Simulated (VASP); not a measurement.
# PbO: convergence, local potentials

PbO, P4/nmm (no. 129), 4 atoms in the cell. PBE, local potentials; PAW potentials Pb_d, O (PBE set). VASP 6.6.1.

Wanted: top filled level over the potential at the emptiest point within 0.02 eV; mean exchange-correlation potential within 0.02 eV.

POSCAR:
```
PbO
1.0
    3.9900000000      0.0000000000      0.0000000000
    0.0000000000      3.9900000000      0.0000000000
    0.0000000000      0.0000000000      5.0100000000
Pb O
2 2
Direct
    0.5000000000      0.0000000000      0.7600000000
    0.0000000000      0.5000000000      0.2400000000
    0.5000000000      0.5000000000      0.0000000000
    0.0000000000      0.0000000000      0.0000000000
```

The series start from Cutoff ENCUT (eV): 500; k mesh: 5 × 5 × 4; PREC: Accurate; ADDGRID: default. Each series keeps the choices made before it, and each single choice may use up half of a tolerance. Times cover all steps of a run.

## Cutoff ENCUT (eV)

| Cutoff ENCUT (eV) | Top filled level over the potential at the emptiest point (eV) | Mean exchange-correlation potential (eV) | Time (s) |
|---|---|---|---|
| 250 | -3.992 | -9.827 | 6.5 |
| 300 | -3.902 | -9.826 | 6.5 |
| 350 | -3.900 | -9.827 | 6.8 |
| 400 | -3.899 | -9.827 | 9.9 |
| 500 | -3.904 | -9.828 | 12 |
| 600 | -3.904 | -9.828 | 14 |
| 750 (reference) | -3.910 | -9.828 | 20 |

Chosen: 500, the loosest value from which every tighter one stays within half of the tolerance.

## k mesh

| k mesh | Top filled level over the potential at the emptiest point (eV) | Mean exchange-correlation potential (eV) | Time (s) |
|---|---|---|---|
| 2 × 2 × 2 | -3.946 | -9.833 | 7.7 |
| 3 × 3 × 3 | -3.919 | -9.829 | 8.0 |
| 4 × 4 × 3 | -3.904 | -9.828 | 9.5 |
| 5 × 5 × 4 | -3.904 | -9.828 | 12 |
| 6 × 6 × 5 | -3.905 | -9.828 | 17 |
| 8 × 8 × 6 | -3.904 | -9.828 | 28 |
| 10 × 10 × 8 (reference) | -3.899 | -9.828 | 46 |

Chosen: 4 × 4 × 3.

## PREC

| PREC | Top filled level over the potential at the emptiest point (eV) | Mean exchange-correlation potential (eV) | Time (s) |
|---|---|---|---|
| Accurate | -3.904 | -9.828 | 9.5 |
| Normal | -3.903 | -9.828 | 5.8 |
| Single | -3.888 | -9.828 | 7.1 |

Chosen: Accurate; Normal would be accurate enough too and is faster here.

## ADDGRID

| ADDGRID | Top filled level over the potential at the emptiest point (eV) | Mean exchange-correlation potential (eV) | Time (s) |
|---|---|---|---|
| default | -3.904 | -9.828 | 9.5 |
| yes | -3.904 | -9.828 | 19 |

Chosen: default; no other choice that stays within half of the tolerance saves 30 % of the time.

## All choices together

| Input | Top filled level over the potential at the emptiest point (eV) | Mean exchange-correlation potential (eV) | Time (s) |
|---|---|---|---|
| program defaults, k points 0.5 per Å apart (naive) | -3.908 | -9.827 | 3.6 |
| chosen settings | -3.904 | -9.828 | 9.5 |
| reference settings throughout | -3.905 | -9.828 | 78 |

The tolerance is met.

The naive input against the chosen one: PREC left to the program instead of Accurate; ENCUT left to the program instead of 500; EDIFF left to the program instead of 1e-6; ISMEAR left to the program instead of 0; SIGMA left to the program instead of 0.02; LASPH left to the program instead of yes.

## The input

INCAR.step1:
```
SYSTEM = PbO
PREC = Accurate
ENCUT = 500
EDIFF = 1E-6
ISMEAR = 0
SIGMA = 0.02
LASPH = .True.
LREAL = .False.
ALGO = Normal
NELM = 120
LWAVE = .True.
LCHARG = .False.
NBANDS = 28
KPAR = 4
GGA = PE
LVHAR = .True.
```

INCAR.step2, as INCAR.step1 but for:
```
- LWAVE = .True.
- LVHAR = .True.
+ ISTART = 1
+ LWAVE = .False.
+ LVTOT = .True.
```

KPOINTS:
```
Automatic mesh
0
Gamma
  4 4 3
  0 0 0
```

Commands (each step's output is kept before the next begins):
```
cat potpaw_PBE.64/Pb_d/POTCAR potpaw_PBE.64/O/POTCAR > POTCAR
cp INCAR.step1 INCAR
mpirun -np 4 vasp_std > vasp.out
mv LOCPOT LOCPOT.hartree
cp INCAR.step2 INCAR
mpirun -np 4 vasp_std > vasp.out
mv LOCPOT LOCPOT.total
```

The naive input happens to agree within the tolerance here, in 3.6 s.

Limits: the top filled level is the valence top on the mesh where the run has a gap and the Fermi level where it has none, and both move with the k mesh.

The chosen input took VASP 6.6.1 9.5 s on 4 cores (AMD EPYC 7R13 (Zen 3)), a shared host.
